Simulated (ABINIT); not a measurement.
# MgTe (F-43m) in ABINIT: settings compared

Aim: see how the results for MgTe move with the level of theory and the settings. Levels: PBE, LDA, PBEsol, RPBE, BLYP. Tasks: single point.

All numbers are computed with ABINIT 10.8.3 (patched build); they aren't measurements. Logs are shortened: lines on timing, memory, paths and dates and some standing lists are left out, and cuts for length are marked. The log counts tension as positive stress, the text compression.

## (1) The crystal as given

It takes space group F-43m (No. 216, cubic). Conventional cell: a = 6.464 Å, b = 6.464 Å, c = 6.464 Å, α = 90.00°, β = 90.00°, γ = 90.00°. Te (site symmetry -43m) is surrounded by 4 Mg at 2.80 Å. Around Mg (site symmetry -43m) lie 4 Te at 2.80 Å.

The cell comes from a database or a generator and needn't be the stable form of this composition.

## (2) Single point, PBE

run.abi

```
# Pseudopotentials
pp_dirpath "./"
pseudos "Te.GGA_PBE-JTH.xml, Mg.GGA_PBE-JTH.xml"

# Structure
acell 4.5707365703 4.5707365703 4.5707365703 Angstrom
rprim
     0.0000000000     0.7071067812     0.7071067812
     0.7071067812     0.0000000000     0.7071067812
     0.7071067812     0.7071067812     0.0000000000
ntypat 2
znucl 52 12
natom 2
typat 1 2
xred
     0.2500000000     0.2500000000     0.2500000000
     0.0000000000     0.0000000000     0.0000000000

# Plane-wave basis
ecut 23.0
pawecutdg 45.0
pawxcdev 0

# k points
kptopt 1
ngkpt 7 7 7
nshiftk 1
shiftk 0.0 0.0 0.0

# Exchange and correlation
ixc 11

# Bands and occupations
nband 12
occopt 3
tsmear 0.00183747

# SCF cycle
nstep 100
tolvrs 1.0e-9

# Output
iomode 3
prtwf 0
prteig 0
prtebands 0
enunit 1
prtden 1
prtvha 1
prtvclmb 1
prtpot 1
```

Potentials or basis: JTH PAW PBE v2.0.

Launch:

```
$ abinit run.abi > log 2>&1
```

run.abo:

```text
.Version 10.8.3 of ABINIT
 Symmetries : space group F-4 3 m (#216); Bravais cF (face-center cubic)
================================================================================
 Values of the parameters that define the memory need of the present run
     intxc =       0    ionmov =       0      iscf =      17    lmnmax =       8
     lnmax =       4     mgfft =      40  mpssoang =       2    mqgrid =    3001
     natom =       2  nloc_mem =       2    nspden =       1   nspinor =       1
    nsppol =       1      nsym =      24    n1xccc =       1    ntypat =       2
    occopt =       3   xclevel =       2
       mpw =        2417          nfft =       64000          nkpt =          20
 PAW method is used; the additional fine FFT grid is defined by:
   mgfftf=        54    nfftf =    157464
================================================================================
================================================================================

--------------------------------------------------------------------------------
------------- Echo of variables that govern the present computation ------------
--------------------------------------------------------------------------------
 -outvars: echo values of preprocessed input variables --------
            acell      8.6374403115E+00  8.6374403115E+00  8.6374403115E+00 Bohr
              amu      1.27600000E+02  2.43050000E+01
             ecut      2.30000000E+01 Hartree
           enunit           1
              ixc          11
         kptrlatt        7    0    0      0    7    0      0    0    7
          kptrlen      6.04620822E+01
            natom           2
            nband          12
            ngfft          40      40      40
          ngfftdg          54      54      54
             nkpt          20
            nstep         100
             nsym          24
           ntypat           2
           occopt           3
        pawecutdg      4.50000000E+01 Hartree
         pawxcdev           0
        prtebands           0
           prteig           0
           prtpot           1
         prtvclmb           1
           prtvha           1
            prtwf           0
            rprim      0.0000000000E+00  7.0710678120E-01  7.0710678120E-01
                       7.0710678120E-01  0.0000000000E+00  7.0710678120E-01
                       7.0710678120E-01  7.0710678120E-01  0.0000000000E+00
          spgroup         216
           tolvrs      1.00000000E-09
           tsmear      1.83747000E-03 Hartree
            typat      1  2
           useylm           1
           xangst      1.6159994120E+00  1.6159994120E+00  1.6159994120E+00
                       0.0000000000E+00  0.0000000000E+00  0.0000000000E+00
            xcart      3.0537963082E+00  3.0537963082E+00  3.0537963082E+00
                       0.0000000000E+00  0.0000000000E+00  0.0000000000E+00
             xred      2.5000000000E-01  2.5000000000E-01  2.5000000000E-01
                       0.0000000000E+00  0.0000000000E+00  0.0000000000E+00
            znucl       52.00000   12.00000

================================================================================

 chkinp: Checking input parameters for consistency.

================================================================================
== DATASET  1 ==================================================================

--- !DatasetInfo
iteration_state: {dtset: 1, }
dimensions: {natom: 2, nkpt: 20, mband: 12, nsppol: 1, nspinor: 1, nspden: 1, mpw: 2417, }
cutoff_energies: {ecut:  23.0, pawecutdg:  45.0, }
electrons: {nelect:   1.60000000E+01, charge:   0.00000000E+00, occopt:   3.00000000E+00, tsmear:   1.83747000E-03, }
meta: {optdriver: 0, ionmov: 0, optcell: 0, iscf: 17, paral_kgb: 0, }
...

 Exchange-correlation functional for the present dataset will be:
  GGA: Perdew-Burke-Ernzerhof functional - ixc=11
  J.P.Perdew, K.Burke, M.Ernzerhof, PRL 77, 3865 (1996)

 Real(R)+Recip(G) space primitive vectors, cartesian coordinates (Bohr,Bohr^-1):
 R(1)=  0.0000000  6.1075926  6.1075926  G(1)= -0.0818653  0.0818653  0.0818653
 R(2)=  6.1075926  0.0000000  6.1075926  G(2)=  0.0818653 -0.0818653  0.0818653
 R(3)=  6.1075926  6.1075926  0.0000000  G(3)=  0.0818653  0.0818653 -0.0818653
 Unit cell volume ucvol=  4.5565924E+02 bohr^3
 Angles (23,13,12)=  6.00000000E+01  6.00000000E+01  6.00000000E+01 degrees

 Coarse grid specifications (used for wave-functions):

 getcut: wavevector=  0.0000  0.0000  0.0000  ngfft=  40  40  40
         ecut(hartree)=     23.000   => boxcut(ratio)=   2.14509

 Fine grid specifications (used for densities):

 getcut: wavevector=  0.0000  0.0000  0.0000  ngfft=  54  54  54
         ecut(hartree)=     45.000   => boxcut(ratio)=   2.07103

--- Pseudopotential description ------------------------------------------------
- pspini: atom type   1  psp file is ./Te.GGA_PBE-JTH.xml
 Pseudopotential format is: paw10
 basis_size (lnmax)=  4 (lmn_size=  8), orbitals=   0   0   1   1
 Spheres core radius: rc_sph= 2.31107438
 Shapefunction is SIN type: shapef(r)=[sin(pi*r/rshp)/(pi*r/rshp)]**2
 Radius for shape functions =  2.10488624
 Compensation charge density is not taken into account in XC energy/potential

- pspini: atom type   2  psp file is ./Mg.GGA_PBE-JTH.xml
 Pseudopotential format is: paw10
 basis_size (lnmax)=  4 (lmn_size=  8), orbitals=   0   0   1   1
 Spheres core radius: rc_sph= 1.90157919
 Shapefunction is SIN type: shapef(r)=[sin(pi*r/rshp)/(pi*r/rshp)]**2
 Radius for shape functions =  1.70710089
 Compensation charge density is not taken into account in XC energy/potential

   1.94823042E+03                                ecore*ucvol(ha*bohr**3)
--------------------------------------------------------------------------------

================================================================================

--- !BeginCycle
iteration_state: {dtset: 1, }
solver: {iscf: 17, nstep: 100, nline: 4, wfoptalg: 10, }
tolerances: {tolvrs: 1.00E-09, }
...

     iter   Etot(hartree)      deltaE(h)  residm     nres2
 ETOT  1  -70.326096754401    -7.033E+01 1.021E+01 2.558E+00
 ETOT  2  -71.974629938807    -1.649E+00 6.824E-02 2.276E+00
 ETOT  3  -71.963787937885     1.084E-02 3.582E-03 6.880E-01
 ETOT  4  -71.960500116706     3.288E-03 1.380E-03 2.548E-02
 ETOT  5  -71.960705588310    -2.055E-04 4.733E-04 5.922E-03
 ETOT  6  -71.960783677186    -7.809E-05 1.282E-04 5.703E-04
 ETOT  7  -71.960788404268    -4.727E-06 1.221E-04 2.019E-04
 ETOT  8  -71.960794130482    -5.726E-06 1.733E-05 2.641E-05
 ETOT  9  -71.960794370526    -2.400E-07 6.233E-05 5.483E-07
 ETOT 10  -71.960794373251    -2.725E-09 1.057E-05 5.894E-08
 ETOT 11  -71.960794375008    -1.757E-09 2.441E-05 3.910E-09
 ETOT 12  -71.960794375087    -7.940E-11 1.075E-05 7.225E-10

 At SCF step   12       nres2   =  7.22E-10 < tolvrs=  1.00E-09 =>converged.

 Cartesian components of stress tensor (hartree/bohr^3)
  sigma(1 1)= -2.71353819E-05  sigma(3 2)=  0.00000000E+00
  sigma(2 2)= -2.71353819E-05  sigma(3 1)=  0.00000000E+00
  sigma(3 3)= -2.71353819E-05  sigma(2 1)=  0.00000000E+00

--- !ResultsGS
iteration_state: {dtset: 1, }
comment   : Summary of ground state results
lattice_vectors:
- [  0.0000000,   6.1075926,   6.1075926, ]
- [  6.1075926,   0.0000000,   6.1075926, ]
- [  6.1075926,   6.1075926,   0.0000000, ]
lattice_lengths: [   8.63744,    8.63744,    8.63744, ]
lattice_angles: [ 60.000,  60.000,  60.000, ] # degrees, (23, 13, 12)
lattice_volume:   4.5565924E+02
convergence: {deltae: -7.940E-11, res2:  7.225E-10, residm:  1.075E-05, diffor: null, }
etotal    :  -7.19607944E+01
entropy   :   0.00000000E+00
fermie    :  -1.04352184E-01
cartesian_stress_tensor: # hartree/bohr^3
- [ -2.71353819E-05,   0.00000000E+00,   0.00000000E+00, ]
- [  0.00000000E+00,  -2.71353819E-05,   0.00000000E+00, ]
- [  0.00000000E+00,   0.00000000E+00,  -2.71353819E-05, ]
pressure_GPa:   7.9835E-01
xred      :
- [  2.5000E-01,   2.5000E-01,   2.5000E-01, Te]
- [  0.0000E+00,   0.0000E+00,   0.0000E+00, Mg]
cartesian_forces: # hartree/bohr
- [ -2.75542815E-30,   8.26628446E-30,  -2.75542815E-30, ]
- [  2.75542815E-30,  -8.26628446E-30,   2.75542815E-30, ]
force_length_stats: {min:   9.13872132E-30, max:   9.13872132E-30, mean:   9.13872132E-30, }
...

 Integrated electronic density in atomic spheres:
 ------------------------------------------------
 Atom  Sphere_radius  Integrated_density
    1        2.31107          3.21433468
    2        1.90158          8.20525324

================================================================================

 ----iterations are completed or convergence reached----

 Mean square residual over all n,k,spin=   88.563E-09; max=  10.752E-06
 reduced coordinates (array xred) for    2 atoms
       0.250000000000      0.250000000000      0.250000000000
       0.000000000000      0.000000000000      0.000000000000
 rms dE/dt=  4.7600E-29; max dE/dt=  6.7316E-29; dE/dt below (all hartree)
    1      -0.000000000000      0.000000000000     -0.000000000000
    2       0.000000000000      0.000000000000      0.000000000000

 cartesian coordinates (angstrom) at end:
    1      1.61599941196898     1.61599941196898     1.61599941196898
    2      0.00000000000000     0.00000000000000     0.00000000000000

 cartesian forces (hartree/bohr) at end:
    1     -0.00000000000000     0.00000000000000    -0.00000000000000
    2      0.00000000000000    -0.00000000000000     0.00000000000000
 frms,max,avg= 5.2762432E-30 8.2662845E-30   0.000E+00  0.000E+00  0.000E+00 h/b

 cartesian forces (eV/Angstrom) at end:
    1     -0.00000000000000     0.00000000000000    -0.00000000000000
    2      0.00000000000000    -0.00000000000000     0.00000000000000
 frms,max,avg= 2.7131533E-28 4.2506944E-28   0.000E+00  0.000E+00  0.000E+00 e/A
 length scales=  8.637440311538  8.637440311538  8.637440311538 bohr
              =  4.570736570300  4.570736570300  4.570736570300 angstroms
 Fermi (or HOMO) energy (eV) =  -2.83957   Average Vxc (eV)=  -7.80656
 Eigenvalues (   eV  ) for nkpt=  20  k points:
 kpt#   1, nband= 12, wtk=  0.00292, kpt=  0.0000  0.0000  0.0000 (reduced coord)
 -79.13399  -45.88704  -45.88704  -45.88704  -14.27016   -4.09454   -4.09454   -4.09454
  -1.67150    1.39178    1.39178    1.39178
 prteigrs : prtvol=0 or 1, do not print more k-points.

--- !EnergyTerms
iteration_state     : {dtset: 1, }
comment             : Components of total free energy in Hartree
kinetic             :  5.91272482513545E+00
hartree             :  2.03771638770173E+01
xc                  : -5.26720025875733E+00
Ewald energy        : -2.94622449333995E+01
psp_core            :  4.27563024543421E+00
local_psp           : -5.73214238780095E+01
PAW spherical_terms : -1.04754580735842E+01
internal            : -7.19608081961636E+01
'-kT*entropy'       : -4.21900756196780E-14
total_energy        : -7.19608081961637E+01
total_energy_eV     : -1.95815334639876E+03
...

--- !EnergyTermsDC
iteration_state     : {dtset: 1, }
comment             : '"Double-counting" decomposition of free energy'
band_energy         : -1.81717823704107E+01
Ewald energy        : -2.94622449333995E+01
psp_core            :  4.27563024543421E+00
xc_dc               : -2.10784369438256E+01
PAW spherical_terms : -7.52396037288533E+00
internal            : -7.19607943750869E+01
'-kT*entropy'       : -4.21900756196780E-14
total_energy_dc     : -7.19607943750870E+01
total_energy_dc_eV  : -1.95815297030811E+03
...

--- !EnergyTermsWithPAWCore
iteration_state     : {dtset: 1, }
comment             : 'Components of total free energy, including PAW core contributions'
Total energy        : -6.99499598384660E+03
Total energy DC     : -6.99499597002552E+03
Total energy (eV)   : -1.90343537505536E+05
Total energy DC (eV): -1.90343537129445E+05
...

 Cartesian components of stress tensor (hartree/bohr^3)
  sigma(1 1)= -2.71353819E-05  sigma(3 2)=  0.00000000E+00
  sigma(2 2)= -2.71353819E-05  sigma(3 1)=  0.00000000E+00
  sigma(3 3)= -2.71353819E-05  sigma(2 1)=  0.00000000E+00

-Cartesian components of stress tensor (GPa)         [Pressure=  7.9835E-01 GPa]
- sigma(1 1)= -7.98350498E-01  sigma(3 2)=  0.00000000E+00
- sigma(2 2)= -7.98350498E-01  sigma(3 1)=  0.00000000E+00
- sigma(3 3)= -7.98350498E-01  sigma(2 1)=  0.00000000E+00

== END DATASET(S) ==============================================================
================================================================================

 -outvars: echo values of variables after computation  --------
            acell      8.6374403115E+00  8.6374403115E+00  8.6374403115E+00 Bohr
           etotal     -7.1960794375E+01
            fcart     -2.7554281534E-30  8.2662844601E-30 -2.7554281534E-30
                       2.7554281534E-30 -8.2662844601E-30  2.7554281534E-30
            rprim      0.0000000000E+00  7.0710678120E-01  7.0710678120E-01
                       7.0710678120E-01  0.0000000000E+00  7.0710678120E-01
                       7.0710678120E-01  7.0710678120E-01  0.0000000000E+00
           strten     -2.7135381891E-05 -2.7135381891E-05 -2.7135381891E-05
                       0.0000000000E+00  0.0000000000E+00  0.0000000000E+00
           xangst      1.6159994120E+00  1.6159994120E+00  1.6159994120E+00
                       0.0000000000E+00  0.0000000000E+00  0.0000000000E+00
             xred      2.5000000000E-01  2.5000000000E-01  2.5000000000E-01
                       0.0000000000E+00  0.0000000000E+00  0.0000000000E+00
 Calculation completed.
```

Run time: 19 s. Hardware: 1 thread of Arm Neoverse V2, shared host; peak memory 0.13 GiB.

Results:

```yaml
Free_energy: -1958.1530 eV
Pressure: 0.8 GPa
Band_gap_on_the_k_mesh: 2.42 eV, direct
Valence_electrons_inside_the_program's_atomic_spheres: Te 3.21; Mg 8.21
```

Caveat: spin-orbit coupling is left out, which moves the levels of the heavy elements.

[end of part 1 of 2]
